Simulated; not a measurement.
Input and command of a calculation (plane waves; scalar-relativistic PAW potentials unless the input names others):

```yaml
crystal:
  lattice:
    - [0.0180336512, -3.2815642126, -3.2597818815]
    - [-3.2139478387, -0.0416513585, -3.2000968718]
    - [3.2758417549, 3.1644030997, -6.4204363012]
  atoms:
    - { symbol: Tl, position: [0.0107286791, -0.0159856534, 0.0020093143] }
    - { symbol: Tl, position: [0.4952479362, 0.5108018983, 0.5191937082] }
    - { symbol: Cl, position: [0.7601446961, 0.7614455601, 0.7231346589] }
    - { symbol: Cl, position: [0.2338786886, 0.2437381949, 0.2556623186] }
basis:
  ecutwfc: "200 eV"
kpoints:
  mp_grid: { grid: [6, 6, 6] }
hamiltonian:
  xc: pbe
  dispersion: d3bj
scf:
  occupations: { method: gaussian, width: 0.05 }
output:
  forces: true
  eigenvalues: true
  stress: true
```

```bash
dft run input.yaml --threads 1 --pin off --max-ram 2560MiB --backend cpu --events-out ev --progress --plain --runs-dir out
```

Abridged log:
```
Warning: basis.ecutwfc = 200 eV is below the records' recommended 420 eV, and the density's cutoff is lower with it unless basis.ecutrho_ratio is high enough to keep the records' density cutoff: compare with a run at a higher cutoff
Basis set: ecut = 200 eV, 865 PW (Γ), exchange–correlation on 48×48×80 points (8 copies of the dense FFT grid, shifted against one another)
Bands: 24, of which v1, the nominal top of the filled ones, is band 20 counted from 1 (19 counted from 0)
Symmetry: 1 space group operations
k-points: 112 of 216 (time reversal used)
SCF iter   1: F=—  HF=-25043.039114 eV  |F-HF|=—  |Δ(HF+E_count)|=         —  Δρ=4.31e-2  dr2=1.43e0  ethr=1.77e-3  ⟨swp⟩=6.0  Hψ=10677  notcnv=0
SCF iter   2: F=—  HF=-25042.333347 eV  |F-HF|=—  |Δ(HF+E_count)|=   7.06e-1  Δρ=1.79e-2  dr2=1.87e-1  ethr=1.77e-3  ⟨swp⟩=2.0  Hψ=6048  notcnv=0
SCF iter   3: F=—  HF=-25042.255478 eV  |F-HF|=—  |Δ(HF+E_count)|=   7.79e-2  Δρ=2.69e-3  dr2=4.94e-3  ethr=4.69e-4  ⟨swp⟩=2.0  Hψ=5152  notcnv=0
SCF iter   4: F=—  HF=-25042.257636 eV  |F-HF|=—  |Δ(HF+E_count)|=   2.16e-3  Δρ=2.28e-4  dr2=1.18e-4  ethr=1.23e-5  ⟨swp⟩=2.0  Hψ=3584  notcnv=0
SCF iter   5: F=—  HF=-25042.257586 eV  |F-HF|=—  |Δ(HF+E_count)|=   4.98e-5  Δρ=5.32e-5  dr2=5.31e-6  ethr=2.96e-7  ⟨swp⟩=3.0  Hψ=4928  notcnv=0
SCF iter   6: F=—  HF=-25042.257605 eV  |F-HF|=—  |Δ(HF+E_count)|=   1.88e-5  Δρ=2.23e-5  dr2=5.38e-7  ethr=1.33e-8  ⟨swp⟩=2.0  Hψ=4927  notcnv=0
SCF iter   7: F=-25042.257605 eV  HF=-25042.257605 eV  |F-HF|=4.16e-8  |Δ(HF+E_count)|=   4.24e-7  Δρ=3.76e-6  dr2=3.79e-8  ethr=2.50e-10  ⟨swp⟩=5.1  Hψ=10774  notcnv=0
WARN: dispersion: an atom stands within reach of a switch of its C6 between two reference coordination numbers of its element: through that C6 alone, e_disp changes by 0.025 eV or more while the distances to its neighbours run over a stretch of 0.05 Å that contains this geometry (sites counted from 0 in the run's list of atoms or, in a supercell that it derives, in that cell's: here a list of 4) — site 0 (Tl): coordination number 1.689 (about 1.42 to 1.96 with every neighbour 0.05 Å farther or nearer), switch near 1.428 between the references 1.930 (weight 0.89) and 0.927 (weight 0.11), e_disp ...
SCF 1 converged in 7 iterations: F = -25042.257605 eV  dr2 = 3.79e-8
SCF converged after 7 iterations
Free energy (F): -25042.257605 eV
Harris-Foulkes:  -25042.257605 eV  (|F-HF|=4.16e-8)
Internal energy: -25042.257605 eV  (E = F + TS)
E sigma→0 (E₀):  -25042.257605 eV
Fermi energy:    4.812516 eV
  E_disp       = -0.925022  (pairwise vdW)
--- Forces (eV/Å), atoms counted from 1 ---
  atom   1  Tl     0.00792062     0.11304447    -0.03094639
  atom   2  Tl    -0.22032962    -0.29255135     0.45907107
  atom   3  Cl     0.36868798     0.39561965    -0.45420041
  atom   4  Cl    -0.15629247    -0.21612110     0.02610483
--- Stress (GPa, compression-positive) ---
        1.205433      -0.198416       0.155966
       -0.198416       1.147400       0.127666
        0.155966       0.127666       1.659387
  P = ⅓ Tr σ = 1.3374 GPa (13.374 kbar)
```

Apart from outputs and empty bands, the input differs from a reference run on usual settings in basis.ecutwfc: 420 → "200 eV". The reference, at the same geometry (not necessarily relaxed), gave pressure 1.68 GPa, largest force 0.559 eV/Å, gap on the mesh 2.32 eV. This run converged in 7 SCF iterations (reference: 6) with an energy at zero smearing 2.5 eV/atom above the reference's, pressure 1.34 GPa, largest force 0.706 eV/Å, gap on the mesh 2.48 eV. Its cutoff is looser than usual, and the result moved.

Time: 11 s on 1 thread of Arm Neoverse V1, on a shared host, peak memory 0.38 GiB.